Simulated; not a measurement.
# MgF2: energy and pressure over a range of volumes

An exercise on one series of results from a longer session: the logs are not shown, and one member is left open.

Method: DFT LDA, scalar-relativistic.

**The starting structure**

It takes space group P4_2/mnm (No. 136, tetragonal). The conventional cell has a = 4.621 Å, b = 4.621 Å, c = 3.016 Å, α = 90.00°, β = 90.00°, γ = 90.00°. Mg (site symmetry mmm) is surrounded by 6 F at 1.98 Å. F (site symmetry m2m) is surrounded by 3 Mg at 1.98 Å.

Structure file:

```
Mg F
1.0
     4.62130    0.00000    0.00000
     0.00000    4.62130    0.00000
     0.00000    0.00000    3.01590
Mg F
2 4
Direct
  0.00000 0.00000 0.00000
  0.50000 0.50000 0.50000
  0.30280 0.30280 0.00000
  0.19720 0.80280 0.50000
  0.69720 0.69720 0.00000
  0.80280 0.19720 0.50000
```

Atoms are numbered in the order of the input: Mg1, Mg2, F3, F4, F5, F6.

Set-up of the first run:

The input, input.yaml:

```yaml
crystal:
  lattice:
    - [4.5588423436, 0.0, 0.0]
    - [0.0, 4.5588423436, 0.0]
    - [0.0, 0.0, 2.975139598]
  atoms:
    - { symbol: Mg, position: [0.0, 0.0, 0.0] }
    - { symbol: Mg, position: [0.5, 0.5, 0.5] }
    - { symbol: F, position: [0.3028, 0.3028, 0.0] }
    - { symbol: F, position: [0.1972, 0.8028, 0.5] }
    - { symbol: F, position: [0.6972, 0.6972, 0.0] }
    - { symbol: F, position: [0.8028, 0.1972, 0.5] }
kpoints:
  mp_grid: { grid: [5, 5, 7] }
  band_path:
    path:
      - [0.0, 0.0, 0.0]
      - [0.0, 0.5, 0.0]
      - [0.5, 0.5, 0.0]
      - [0.0, 0.0, 0.0]
      - [0.0, 0.0, 0.5]
      - [0.0, 0.5, 0.5]
      - [0.5, 0.5, 0.5]
      - [0.0, 0.0, 0.5]
      - [0.0, 0.5, 0.0]
    npoints: 5
scf:
  occupations: { method: fermi_dirac, width: 0.02 }
hamiltonian:
  xc: lda
  pseudopotentials: { kind: all_electron, lapw: { basis_error: 0.001 } }
output:
  forces: true
  stress: true
  eigenvalues: true
```

Started as:

```console
dft run input.yaml --threads 2 --pin off --max-ram 8192MiB --backend cpu --events-out ev --progress --plain --runs-dir out
```

Among the steps run: Volume × 0.96, LAPW; Volume × 0.96, PAW; Volume × 0.96, crystal datasets; Volume × 0.99, LAPW; Volume × 0.99, PAW; Volume × 0.99, crystal datasets; Volume × 1.02, LAPW; Volume × 1.02, PAW; Volume × 1.02, crystal datasets; Volume × 1.06, LAPW; Volume × 1.06, PAW; Volume × 1.06, crystal datasets.

One table of the session follows, with a row left open; its other results are not shown here.

```
          method  volume (Å³/atom)  pressure (GPa)  gap on the k mesh (eV)  largest force (eV/Å)
            LAPW            10.305            1.56                    7.17                 0.040
            LAPW            10.627           -1.92                    6.95                 0.016
            LAPW            10.949           -4.87                    6.74                 0.066
            LAPW            11.379           -8.13                    6.48                 0.126
             PAW            10.305            1.40                    7.19                 0.038
             PAW            10.627           -2.07                    6.97                 0.018
             PAW            10.949           -5.01                    6.76                 0.068
             PAW            11.379           -8.26                    6.50                 0.127
crystal datasets            10.305            1.56                    7.17                 0.041
crystal datasets            10.627           -1.92                    6.95                 0.016
crystal datasets            10.949           -4.88                    6.74                 0.066
crystal datasets            11.379               ?                       ?                     ?
```

Estimate the missing values for crystal datasets, 11.379.

**Answer.** pressure (GPa): -8.13; gap on the k mesh (eV): 6.48; largest force (eV/Å): 0.125.

Limits of these values: Shape and positions are held, so a fully relaxed modulus can be lower. Warnings in the runs' records: crystal datasets made.

Run times: 12 timed runs behind this (inputs of 6 atoms) needed 1.2 to 14 s of wall time each (median 4.5 s), on 2 threads of Arm Neoverse V2. The hosts were shared, and the program was a development build.
